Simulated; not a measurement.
## LuSe: relaxation

Launch command:

```bash
dft run input.yaml --threads 2 --pin off --max-ram 3584MiB --backend cpu --events-out ev --progress --plain --runs-dir out
```

Input:

```yaml
crystal:
  lattice:
    - [0.0, 2.828899, 2.828899]
    - [2.828899, 0.0, 2.828899]
    - [2.828899, 2.828899, 0.0]
  atoms:
    - { symbol: Se, position: [0.5, 0.5, 0.5] }
    - { symbol: Lu, position: [0.0, 0.0, 0.0] }
  symmetry: { tolerance: 0.0003 }
kpoints:
  mp_grid: { grid: [10, 10, 10], shift: [0, 0, 0] }
magnetization:
  spin_polarized: false
scf:
  occupations: { method: fermi_dirac }
  lower_state_search: "off"
hamiltonian:
  pseudopotentials: { kind: paw }
  xc: pbe
basis:
  ecutwfc: 420
  fft_grid_basis: typed
relax:
  max_steps: 60
  cell: { p_target: 0.0 }
output:
  forces: true
  stress: true
  eigenvalues: true
  bader: true
  populations: true
  elf: true
  write_potential: true
  volumetric_format: npy
  dos:
    e_range: [-12, 8]
    de: 0.05
    projected: { site_lists: { Lu: [Lu], Se: [Se] } }
checkpoint:
  read: saved_state
```

Origin of the cell: a database entry, scaled a little.

The smearing width isn't typed, so it takes its default of 0.1 eV.

The saved state is a converged single point of the same cell.

Excerpt of the output:

```
SCF iter   1: F=—  HF=-20204.562577 eV  Δρ=1.17e-3  dr2=4.42e-4
SCF iter   2: F=—  HF=-20204.562572 eV  Δρ=5.83e-4  dr2=1.20e-4
SCF iter   3: F=—  HF=-20204.562572 eV  Δρ=4.09e-4  dr2=6.77e-5
SCF iter   4: F=—  HF=-20204.562568 eV  Δρ=1.15e-4  dr2=5.91e-6
SCF iter   5: F=—  HF=-20204.562569 eV  Δρ=5.97e-5  dr2=1.50e-6
SCF iter   6: F=—  HF=-20204.562569 eV  Δρ=1.39e-5  dr2=6.36e-8
SCF iter   7: F=-20204.562569 eV  HF=-20204.562569 eV  Δρ=5.05e-6  dr2=1.40e-8
relax step   1: F+E_penalty+E_count = -20204.562569 eV  Δ(F+E_penalty+E_count) = +0.000e0 eV  max|allowed force component| = 0.0 eV/Å  Δτ_max = 0.0000 Å  P = -0.718 GPa  Ω = 45.277 Å³  (7 SCF […]
relax step   2: F+E_penalty+E_count = -20204.562543 eV  Δ(F+E_penalty+E_count) = +2.568e-5 eV  max|allowed force component| = 0.0 eV/Å  Δτ_max = 0.0000 Å  P = +0.827 GPa  Ω = 44.432 Å³  energ […]
relax step   3: F+E_penalty+E_count = -20204.563570 eV  Δ(F+E_penalty+E_count) = -1.001e-3 eV  max|allowed force component| = 0.0 eV/Å  Δτ_max = 0.0000 Å  P = -0.013 GPa  Ω = 44.880 Å³  energ […]
relax step   4: F+E_penalty+E_count = -20204.563487 eV  Δ(F+E_penalty+E_count) = +8.348e-5 eV  max|allowed force component| = 0.0 eV/Å  Δτ_max = 0.0000 Å  P = -0.014 GPa  Ω = 44.880 Å³  stress off target by 1.38e-2 GPa […]
SCF 4 converged in 6 iterations: F = -20204.563487 eV  dr2 = 9.02e-13
basis re-selected at this cell: Δ(F+E_penalty+E_count) = +8.348e-5 eV, ΔP = -0.001 GPa vs the last step (what re-selecting the basis moved, of the pressure what is left beyond the Pulay corre […]
SCF converged after 6 iterations
Free energy (F): -20204.563487 eV
Harris-Foulkes:  -20204.563487 eV  (|F-HF|=3.64e-12)
Internal energy: -20204.529124 eV  (E = F + TS)
E sigma→0 (E₀):  -20204.546305 eV
Entropy (-TS):   -0.034363 eV (-17.181 meV/atom)
Fermi energy:    15.706670 eV
--- Per-component energies (eV) ---
  E_band       = -284.814844
  E_kinetic    = 541.043521
  E_local      = -8676.753772  (includes V_loc(G=0)·N_el)
  E_nonlocal   = -20.289279
  E_hartree    = 3829.036789
  E_xc         = -324.694979
  E_vxc        = -359.685965  (∫ρ·V_xc dr)
  E_paw        = -9284.947851  (= ΣΔE_a)
  E_vpaw       = 572.797554  (= ΣTr[D̂ρ^β])
  E_aug_tail   = -0.000526  (compensation charges beyond the density's cutoff)
  E_ewald      = -6267.923027
  E_smearing   = -0.034363  (= −TS)
  Σ components = -20204.563487   (vs F -20204.563487, Δ=0.00e0)
--- Forces (eV/Å), atoms counted from 1 ---
  atom   1  Se    -0.000000     0.000000    -0.000000
  atom   2  Lu     0.000000    -0.000000     0.000000
  max |Σ_I F_I| component: 0.0 eV/Å
--- Stress (GPa, compression-positive) ---
       -0.013827      -0.000000      -0.000000
       -0.000000      -0.013827      -0.000000
       -0.000000      -0.000000      -0.013827
  P = ⅓ Tr σ = -0.0138 GPa (-0.138 kbar)
--- Relaxed structure (3 steps of the walk, 2 accepted, 1 SCFs on fresh bases) ---
  F+E_penalty+E_count = -20204.563487 eV   max|allowed force component| = 0.0 eV/Å   (the final SCF, on the basis selected at the relaxed cell)
  cell:  # Å, volume = 44.8805 Å³
    - [0.0, 2.820606, 2.820606]
    - [2.820606, 0.0, 2.820606]
    - [2.820606, 2.820606, 0.0]
  atoms:
    - { symbol: Se, position: [0.500000, 0.500000, 0.500000] }
    - { symbol: Lu, position: [0.0, 0.0, 0.0] }
--- Löwdin populations: 2 sites ---
  site symbol       q [e]
     0     Se     16.1429
     1     Lu     24.7896
  spilling = 0.001647 (of n_electrons = 41.000000)
--- Bader charges: 2 sites ---
  site symbol  charge [e]  shift [e]
     0     Se     -1.5673     0.0001
     1     Lu      1.5673     0.0001
  estimated error of the sums over rays = 3.1e-4 e
```

Before:

Space group Fm-3m (No. 225); the run's cell has a = 4.001 Å, b = 4.001 Å, c = 4.001 Å, α = 60.00°, β = 60.00°, γ = 60.00°. Shortest distances: Lu–Se 2.83 Å.

The relaxed structure.

Space group Fm-3m (No. 225); the run's cell has a = 3.989 Å, b = 3.989 Å, c = 3.989 Å, α = 60.00°, β = 60.00°, γ = 60.00°. Shortest distances: Lu–Se 2.82 Å.

| Item | Value |
| --- | --- |
| Free energy lowered by | 0.5 meV/atom |
| Volume change | -0.88 % |
| Final pressure | -0.01 GPa |
| Relaxation steps listed | 4 |

Caveats: no moments, though an odd count or open d shells may carry them; no spin-orbit coupling, though heavy elements are present; the relaxation held the start's symmetry, so the end may be a saddle point.

Time: 27 s on 2 threads of Arm Neoverse N1 (shared host), peak memory 0.39 GiB, from a saved density.
